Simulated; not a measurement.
Here are 6 structures of BP, each relaxed with r2SCAN. Computed values for non-magnetic cells; some structures come from databases, others from prototypes and may be hypothetical.

4H polytype:
Space group P6_3mc (No. 186). a = 3.199 Å, b = 3.199 Å, c = 10.530 Å, α = 90.00°, β = 90.00°, γ = 120.00°

| atom | site | symmetry | x | y | z |
| --- | --- | --- | --- | --- | --- |
| B | 2a | 3m. | 0.0000 | 0.0000 | 0.0008 |
| B | 2b | 3m. | 0.3333 | 0.6667 | 0.2493 |
| P | 2a | 3m. | 0.0000 | 0.0000 | 0.1869 |
| P | 2b | 3m. | 0.3333 | 0.6667 | 0.4380 |

h-MgO type (coordination lost):
Space group P6_3/mmc (No. 194). a = 3.204 Å, b = 3.204 Å, c = 8.467 Å, α = 90.00°, β = 90.00°, γ = 120.00°
```csv
atom,site,symmetry,x,y,z
B,2c,-6m2,0.3333,0.6667,0.2500
P,2d,-6m2,0.6667,0.3333,0.2500
```

NiAs type:
Space group P6_3/mmc (No. 194). a = 3.080 Å, b = 3.080 Å, c = 5.015 Å, α = 90.00°, β = 90.00°, γ = 120.00°
```tsv
atom	site	symmetry	x	y	z
B	2a	-3m.	0.0000	0.0000	0.0000
P	2c	-6m2	0.3333	0.6667	0.2500
```

rocksalt:
Space group Fm-3m (No. 225). a = 4.311 Å, b = 4.311 Å, c = 4.311 Å, α = 90.00°, β = 90.00°, γ = 90.00°
```csv
atom,site,symmetry,x,y,z
B,4a,m-3m,0.0000,0.0000,0.0000
P,4b,m-3m,0.5000,0.0000,0.0000
```

wurtzite:
Space group P6_3mc (No. 186). a = 3.191 Å, b = 3.191 Å, c = 5.295 Å, α = 90.00°, β = 90.00°, γ = 120.00°
```csv
atom,site,symmetry,x,y,z
B,2b,3m.,0.3333,0.6667,0.0004
P,2b,3m.,0.3333,0.6667,0.3746
```

zincblende:
Space group F-43m (No. 216). a = 4.537 Å, b = 4.537 Å, c = 4.537 Å, α = 90.00°, β = 90.00°, γ = 90.00°
```json
{"atom": "B", "site": "4a", "symmetry": "-43m", "x": "0.0000", "y": "0.0000", "z": "0.0000"}
{"atom": "P", "site": "4d", "symmetry": "-43m", "x": "0.2500", "y": "0.2500", "z": "0.7500"}
```

Task: Which is lowest in energy with r2SCAN, and by how much?

Result: With r2SCAN the two lowest, zincblende and 4H polytype, differ by 3 meV an atom, less than the 9 meV that these k meshes can be trusted to. Other structures, not computed here, could lie lower. In meV an atom: zincblende, 0; 4H polytype, 3; wurtzite, 14; h-MgO type (coordination lost), 405; rocksalt, 1213; NiAs type, 1350.

Task: What gaps does r2SCAN give on these cells?

Result: 4H polytype: 1.52 i (Γ → M); h-MgO type (coordination lost): 1.03 i (M–K (0.80) → H); NiAs type: none (overlap 6.30); rocksalt: none (overlap 4.39); wurtzite: 1.19 i (Γ → K); zincblende: 1.41 i (Γ → Γ–X (0.83)) (eV; d direct, i indirect).

Task: What gaps does PBE give on these cells?

Result: 4H polytype: 1.34 i (Γ → M); h-MgO type (coordination lost): 0.84 i (M–K (0.80) → H); NiAs type: none (overlap 5.80); rocksalt: none (overlap 4.09); wurtzite: 1.04 i (Γ → K); zincblende: 1.24 i (Γ → Γ–X (0.80)) (eV; d direct, i indirect).

Overlapping bands make a metal at that level, for which these meshes are coarse; small forces, stresses and energy differences are uncertain.

Where an edge lies off the special points, it is a point of the mesh or the k point where a search put PBE's edge or least direct gap, reused for the other functionals, whose own edges may lie a little apart.

Run times: 31 timed runs behind this (inputs of 2 to 8 atoms) took 0.51 s to 3.6 min of wall time each (median 7.2 s), on 2 to 4 threads of various AMD EPYC, Arm Neoverse and Intel Xeon processors (where recorded). Among them: PBE band structure (7 runs), 0.51 to 8.4 s each; r2SCAN single point (6 runs), 0.88 to 14 s each; PBE relaxation (7 runs), 2.2 s to 3.6 min each; r2SCAN relaxation (7 runs), 1.9 to 60 s each. Launch command of the longest: `dft run input.yaml --threads 2 --pin off --max-ram 2211MiB --backend cpu --events-out ev --progress --plain --runs-dir out`. Each time covers all that its run computed. Some hosts were shared, so the times are rough. The program was a development build.
